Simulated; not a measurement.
Input and command of a calculation (plane waves; scalar-relativistic PAW potentials unless the input names others):

```yaml
crystal:
  lattice:
    - [0.0, 4.5484769843, 0.0]
    - [0.0, 0.0, -4.5484769843]
    - [-4.5484769843, 0.0, 0.0]
  atoms:
    - { symbol: Xx, position: [0.5033789927, 0.9966210073, 0.5033789927] }
    - { symbol: Ga, position: [-0.0033789927, 0.9966210073, -0.0033789927] }
    - { symbol: Ga, position: [0.5033789927, 0.5033789927, -0.0033789927] }
    - { symbol: Ga, position: [-0.0033789927, 0.5033789927, 0.5033789927] }
    - { symbol: C, position: [0.75, 0.75, 0.75] }
    - { symbol: "N", position: [0.25, 0.75, 0.25] }
    - { symbol: "N", position: [0.75, 0.25, 0.25] }
    - { symbol: "N", position: [0.25, 0.25, 0.75] }
  host:
    lattice:
      - [0.0, 2.2742384922, 2.2742384922]
      - [2.2742384922, 0.0, 2.2742384922]
      - [2.2742384922, 2.2742384922, 0.0]
    atoms:
      - { symbol: Ga, position: [0.0, 0.0, 0.0] }
      - { symbol: "N", position: [0.75, 0.75, 0.75] }
total_charge: -1
basis:
  ecutwfc: 420
  xc_grid: 2
kpoints:
  mp_grid: { grid: [3, 3, 3], shift: [0.0, 0.0, 0.0] }
hamiltonian:
  xc: pbe
scf:
  occupations: { method: gaussian, width: 0.01 }
  max_iter: 50
output:
  forces: true
  eigenvalues: true
```

```bash
dft run input.yaml --threads 4 --pin off --max-ram 8192MiB --backend cpu --events-out ev --progress --plain --runs-dir out
```

Q: What is wrong with this input?

A: The program refuses it, because of an unknown element (crystal.atoms[0].symbol: "Ga" → "Xx"). With the sound run's settings it is accepted.

Abridged log:
```
Error: YAML parse error: error: line 7 column 17: `Xx` is not an element symbol (H … Og, case-exact)
 --> <input>:7:17
  |
5 |     - [-4.5484769843, 0.0, 0.0]
6 |   atoms:
7 |     - { symbol: Xx, position: [0.5033789927, 0.9966210073, 0.5033789927] }
  |                 ^ `Xx` is not an element symbol (H … Og, case-exact)
8 |     - { symbol: Ga, position: [-0.0033789927, 0.9966210073, -0.0033789927] }
9 |     - { symbol: Ga, position: [0.5033789927, 0.5033789927, -0.0033789927] }
  |
```